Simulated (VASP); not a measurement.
# Fe (P6_3/mmc) in VASP: reference runs

How does Fe come out in PBE? The cell is run as given and disturbed.

Program: VASP 6.6.1. These are calculated values, not measurements. Logs are shortened: lines on timing, memory, paths and dates and some standing lists are left out, and cuts for length are marked.

### 1 The crystal as given

Symmetry: P6_3/mmc, No. 194, hexagonal system. The conventional cell has a = 2.434 Å, b = 2.434 Å, c = 3.842 Å, α = 90.00°, β = 90.00°, γ = 120.00°. Around Fe (site symmetry -6m2) lie 12 Fe at 2.38 to 2.43 Å.

This isn't the form of Fe at room conditions, which is bcc.

### 2 Single point, PBE, collinear spin, ferromagnetic start

File INCAR:

```
ALGO = Normal
EDIFF = 1E-7
ENCUT = 520
GGA = PE
ISIF = 2
ISMEAR = -1
ISPIN = 2
LASPH = True
LCHARG = True
LELF = True
LMAXMIX = 4
LORBIT = 11
LREAL = False
LVHAR = True
LWAVE = False
MAGMOM = 3 3
NBANDS = 19
NELM = 120
PREC = Accurate
SIGMA = 0.05
```

File KPOINTS:

```
k-points
0
Gamma
  12 12 7
```

File POSCAR:

```
Fe
1.0
    2.4341575853      0.0000000000      0.0000000000
   -1.2170787927      2.1080423057      0.0000000000
    0.0000000000      0.0000000000      3.8419344700
Fe
2
Direct
    0.6666666667      0.3333333333      0.7500000000
    0.3333333333      0.6666666667      0.2500000000
```

Potentials or basis: VASP PAW PBE potentials, release 64 (Fe).

Launch:

```
cat potpaw_PBE.64/Fe/POTCAR > POTCAR
mpirun -np 1 vasp_std > vasp.out
```

OUTCAR:

```text
EDIFF = 1E-7
   ENCUT = 520
   GGA = PE
   ISIF = 2
   ISMEAR = -1
   ISPIN = 2
   LASPH = True
   LORBIT = 11
   LREAL = False
   NELM = 120
   PREC = Accurate

 ion  position               nearest neighbor table
   1  0.667  0.333  0.750-   2 2.38   2 2.38   2 2.38   2 2.38   2 2.38   2 2.38
   2  0.333  0.667  0.250-   1 2.38   1 2.38   1 2.38   1 2.38   1 2.38   1 2.38

  LATTYP: Found a hexagonal cell.
 ALAT       =     2.4341575853
 C/A-ratio  =     1.5783425417

  Lattice vectors:

 A1 = (   2.4341575853,   0.0000000000,   0.0000000000)
 A2 = (  -1.2170787927,   2.1080423057,   0.0000000000)
 A3 = (   0.0000000000,   0.0000000000,   3.8419344700)

Analysis of symmetry for initial positions (statically):
=====================================================================
 Subroutine PRICEL returns:
 Original cell was already a primitive cell.

 Routine SETGRP: Setting up the symmetry group for a
 hexagonal supercell.

 Subroutine GETGRP returns: Found 24 space group operations
 (whereof 12 operations were pure point group operations)
 out of a pool of 24 trial point group operations.

The static configuration has the point symmetry D_3d.
 The point group associated with its full space group is D_6h.

Analysis of symmetry for dynamics (positions and initial velocities):
=====================================================================
 Subroutine PRICEL returns:
 Original cell was already a primitive cell.

 Routine SETGRP: Setting up the symmetry group for a
 hexagonal supercell.

 Subroutine GETGRP returns: Found 24 space group operations
 (whereof 12 operations were pure point group operations)
 out of a pool of 24 trial point group operations.

The dynamic configuration has the point symmetry D_3d.
 The point group associated with its full space group is D_6h.

Analysis of structural, dynamic, and magnetic symmetry:
=====================================================================
 Subroutine PRICEL returns:
 Original cell was already a primitive cell.

 Routine SETGRP: Setting up the symmetry group for a
 hexagonal supercell.

 Subroutine GETGRP returns: Found 24 space group operations
 (whereof 12 operations were pure point group operations)
 out of a pool of 24 trial point group operations.

The overall configuration has the point symmetry D_3d.
 The point group associated with its full space group is D_6h.

 Subroutine INISYM returns: Found 24 space group operations
[... 144 lines left out ...]
  volume/ion in A,a.u.               =       9.86        66.52
  Fermi-wavevector in a.u.,A,eV,Ry     =   1.527058  2.885721 31.727505  2.331906
  Thomas-Fermi vector in A             =   2.635006
   LORBIT       =     11    0 simple, 1 ext, 2 COOP (PROOUT), +10 PAW based schemes
   GGA     = PE    functional components
   LHFCALC =     F    Hartree Fock is set to
   AEXX    =    0.0000 exact exchange contribution
   IVDW    =     0    specifies the selected vdW correction
   LEPSILON=     F    determine dielectric tensor
   LRPA    =     F    only Hartree local field effects (RPA)
 spin polarized calculation
  energy-cutoff  :      520.00
  volume of cell :       19.71
 maximum number of plane-waves:       549
   NGX =  9   NGY =  9   NGZ = 15

 number of electron      16.0000009 magnetization       0.0006645

 number of electron      16.0000009 magnetization      -0.0008181

 Free energy of the ion-electron system (eV)
  ---------------------------------------------------
  ext. energy  EPLUGINS =         0.00000000
  ---------------------------------------------------
  free energy    TOTEN  =       -16.30178198 eV

  energy without entropy =      -16.28233050  energy(sigma->0) =      -16.29205624

 E-fermi :   7.3175     XC(G=0): -13.9867

 val. band max:        7.2960281982   @ k =   0.3333   0.3333   0.2857
 cond. band min:       7.3186651267   @ k =   0.3333   0.2500   0.2857
 fundamental gap:      0.0226369284
 Fermi energy:         7.3175242621

 spin component 1

 k-point     1 :       0.0000    0.0000    0.0000
  band No.  band energies     occupation
      1      -1.8175      1.00000
      2       2.1615      1.00000
      3       5.5609      1.00000
      4       5.5609      1.00000
      5       5.7109      1.00000
      6       6.0541      1.00000
[... 869 lines left out ...]
     18      32.9843      0.00000
     19      35.4117      0.00000

 [... further k-points ...]

 spin component 2

 k-point     1 :       0.0000    0.0000    0.0000
  band No.  band energies     occupation
      1      -1.8176      1.00000
      2       2.1612      1.00000
      3       5.5605      1.00000
      4       5.5605      1.00000
      5       5.7104      1.00000
      6       6.0537      1.00000
[... 869 lines left out ...]
     18      32.9842      0.00000
     19      35.4115      0.00000

 [... further k-points ...]

------------------------ aborting loop because EDIFF is reached ----------------------------------------

  FORCE on cell =-STRESS in cart. coord.  units (eV):
  Direction    XX          YY          ZZ          XY          YZ          ZX
  --------------------------------------------------------------------------------------
  -------------------------------------------------------------------------------------
  Total        1.1286467      1.1286467      1.3770542     -0.0000000     -0.0000000      0.0000000
  in kB       91.7256166     91.7256166    111.9137985     -0.0000000     -0.0000000      0.0000000
  external PRESSURE =      98.4550105 kB  Pullay stress =       0.0000000 kB

 VOLUME and BASIS-vectors are now :
 -----------------------------------------------------------------------------
  energy-cutoff  :      520.00
  volume of cell :       19.71
      direct lattice vectors                 reciprocal lattice vectors
     2.434157585  0.000000000  0.000000000     0.410819746  0.237186891  0.000000000
    -1.217078793  2.108042306  0.000000000     0.000000000  0.474373781  0.000000000
     0.000000000  0.000000000  3.841934470     0.000000000  0.000000000  0.260285543

 POSITION                                       TOTAL-FORCE (eV/Angst)
 -----------------------------------------------------------------------------------
      1.21708      0.70268      2.88145         0.000000     -0.000000      0.000000
     -0.00000      1.40536      0.96048        -0.000000      0.000000      0.000000
 -----------------------------------------------------------------------------------
    total drift:                                0.000000     -0.000000     -0.000000

  FREE ENERGIE OF THE ION-ELECTRON SYSTEM (eV)
  ---------------------------------------------------
  free  energy   TOTEN  =       -16.3017819808 eV

  energy  without entropy=      -16.2823304976  energy(sigma->0) =      -16.29205624

 total charge

# of ion       s       p       d       tot
------------------------------------------
    1        0.553   0.670   6.376   7.599
    2        0.553   0.670   6.376   7.599
--------------------------------------------------
tot          1.106   1.341  12.752  15.199

 magnetization (x)

# of ion       s       p       d       tot
------------------------------------------
    1        0.000   0.000  -0.000  -0.000
    2        0.000   0.000  -0.000  -0.000
--------------------------------------------------
tot          0.000   0.000  -0.000  -0.000
```

OSZICAR:

```text
N       E                     dE             d eps       ncg     rms          rms(c)
DAV:   1     0.788739745470E+02    0.78874E+02   -0.75134E+03  6144   0.117E+03
DAV:   2    -0.138179372394E+02   -0.92692E+02   -0.82328E+02  5833   0.208E+02
DAV:   3    -0.173062384292E+02   -0.34883E+01   -0.33318E+01  6398   0.513E+01
DAV:   4    -0.173326511053E+02   -0.26413E-01   -0.26389E-01  6343   0.419E+00
DAV:   5    -0.173329223310E+02   -0.27123E-03   -0.27122E-03  6550   0.396E-01    0.210E+01
DAV:   6    -0.161895520040E+02    0.11434E+01   -0.56776E+00  6278   0.513E+01    0.283E+00
DAV:   7    -0.162622985562E+02   -0.72747E-01   -0.32332E-01  7212   0.936E+00    0.352E+00
DAV:   8    -0.162763362497E+02   -0.14038E-01   -0.54122E-03  6955   0.123E+00    0.210E+00
DAV:   9    -0.163009950865E+02   -0.24659E-01   -0.13384E-02  8056   0.222E+00    0.820E-01
DAV:  10    -0.163017245779E+02   -0.72949E-03   -0.40921E-03  8355   0.944E-01    0.129E-01
DAV:  11    -0.163017935339E+02   -0.68956E-04   -0.20293E-04  8260   0.220E-01    0.963E-02
DAV:  12    -0.163017812127E+02    0.12321E-04   -0.21838E-05  7726   0.844E-02    0.153E-02
DAV:  13    -0.163017819122E+02   -0.69951E-06   -0.26582E-06  7093   0.143E-02    0.717E-03
DAV:  14    -0.163017819808E+02   -0.68604E-07   -0.24460E-07  6452   0.643E-03
   1 F= -.16301782E+02 E0= -.16292056E+02  d E =-.194515E-01  mag=     0.0005
```

stdout:

```text
POSCAR found type information on POSCAR Fe
 POSCAR found :  1 types and       2 ions
 scaLAPACK will be used
 LDA part: xc-table for (Slater+PW92), standard interpolation
 POSCAR, INCAR and KPOINTS ok, starting setup
 FFT: planning ... GRIDC
 FFT: planning ... GRID_SOFT
 FFT: planning ... GRID
 WAVECAR not read
 entering main loop
```

It took 52 s on 1 thread of AMD EPYC 7R13 (Zen 3), shared host; peak memory 0.13 GiB.

What came out:

```yaml
Free_energy: -16.3018 eV
Pressure: 9.8 GPa
Band_gap_on_the_k_mesh: none (metal or under the smearing width)
Net_moment: 0.00 μB per cell
Valence_electrons_inside_the_program's_atomic_spheres: Fe 7.60
```

Levels at points of the mesh, in eV from the Fermi level:
Spin up:
| k point | band 6 | band 7 | band 8 | band 9 | band 10 | band 11 |
| --- | --- | --- | --- | --- | --- | --- |
| (0.00, 0.00, 0.00) | -1.26 | -1.26 | -0.91 | -0.91 | 0.55 | 0.72 |
| (0.50, 0.00, 0.00) | -1.61 | -1.13 | 0.83 | 1.07 | 1.11 | 2.77 |
Spin down:
| k point | band 6 | band 7 | band 8 | band 9 | band 10 | band 11 |
| --- | --- | --- | --- | --- | --- | --- |
| (0.00, 0.00, 0.00) | -1.26 | -1.26 | -0.91 | -0.91 | 0.55 | 0.72 |
| (0.50, 0.00, 0.00) | -1.61 | -1.13 | 0.83 | 1.07 | 1.11 | 2.77 |

Caveat: the starting moments collapsed, and a magnetic state may lie lower.

### 3 Single point, PBE, collinear spin, ferromagnetic start (atoms moved at random, drawn with an rms of 0.05 Å)

File INCAR:

```
SYSTEM = Fe
PREC = Accurate
ENCUT = 520
EDIFF = 1E-7
ISMEAR = -1
SIGMA = 0.05
LREAL = .FALSE.
LASPH = .TRUE.
NELM = 120
ALGO = Normal
ISIF = 2
LWAVE = .FALSE.
LCHARG = .TRUE.
ISPIN = 2
MAGMOM = 3 3
LORBIT = 11
LMAXMIX = 4
GGA = PE
LELF = .TRUE.
LVHAR = .TRUE.
NBANDS = 19
```

File KPOINTS:

```
Automatic mesh
0
G
  12 12 7
  0 0 0
```

File POSCAR:

```
Fe
1.0
    2.4341575853      0.0000000000      0.0000000000
   -1.2170787927      2.1080423057      0.0000000000
    0.0000000000      0.0000000000      3.8419344700
Fe
2
Direct
    0.6856110000      0.3258150000      0.7447250000
    0.3266630000      0.6534930000      0.2598150000
```

Potentials or basis: VASP PAW PBE potentials, release 64 (Fe).

Launch:

```
cat potpaw_PBE.64/Fe/POTCAR > POTCAR
mpirun -np 1 vasp_std > vasp.out
```

It took 5.4 min on 1 thread of AMD EPYC 7R13 (Zen 3), shared host; peak memory 0.32 GiB.

Results (log left out):

```yaml
Free_energy: -16.2700 eV
Pressure: 10.7 GPa
Largest_force: 0.823 eV/Å
Band_gap_on_the_k_mesh: none (metal or under the smearing width)
Net_moment: 0.00 μB per cell
Valence_electrons_inside_the_program's_atomic_spheres: Fe 7.61
```

Forces on the atoms (eV/Å):
```
Fe  -0.355 -0.067  0.739
Fe   0.355  0.067 -0.739
```

Stress tensor (GPa, compression positive):
```
 9.97  1.23 -0.60
 1.23  9.43 -0.15
-0.60 -0.15 12.77
```

Levels at points of the mesh, in eV from the Fermi level:
Spin up:
| k point | band 4 | band 5 | band 6 | band 7 | band 8 | band 9 | band 10 | band 11 | band 12 | band 13 |
| --- | --- | --- | --- | --- | --- | --- | --- | --- | --- | --- |
| (0.00, 0.00, 0.00) | -1.73 | -1.65 | -1.34 | -1.27 | -0.97 | -0.75 | 0.59 | 0.61 | 0.85 | 9.09 |
| (0.50, 0.00, 0.00) | -2.24 | -2.05 | -1.80 | -1.15 | 0.80 | 1.06 | 1.13 | 2.94 | 4.80 | 11.73 |
| (0.00, 0.50, 0.00) | -2.12 | -2.09 | -1.55 | -1.12 | 0.84 | 1.04 | 1.13 | 2.73 | 5.05 | 11.39 |
| (0.50, 0.50, 0.00) | -2.12 | -2.06 | -1.44 | -1.09 | 0.85 | 1.03 | 1.15 | 2.64 | 5.16 | 11.24 |
Spin down:
```csv
k point,band 6,band 7,band 8,band 9,band 10,band 11
"(0.00, 0.00, 0.00)",-1.34,-1.27,-0.97,-0.75,0.59,0.61
"(0.50, 0.00, 0.00)",-1.80,-1.15,0.80,1.06,1.13,2.94
"(0.00, 0.50, 0.00)",-1.55,-1.12,0.84,1.04,1.13,2.73
"(0.50, 0.50, 0.00)",-1.44,-1.09,0.85,1.03,1.15,2.64
```

Caveat: the starting moments collapsed, and a magnetic state may lie lower.
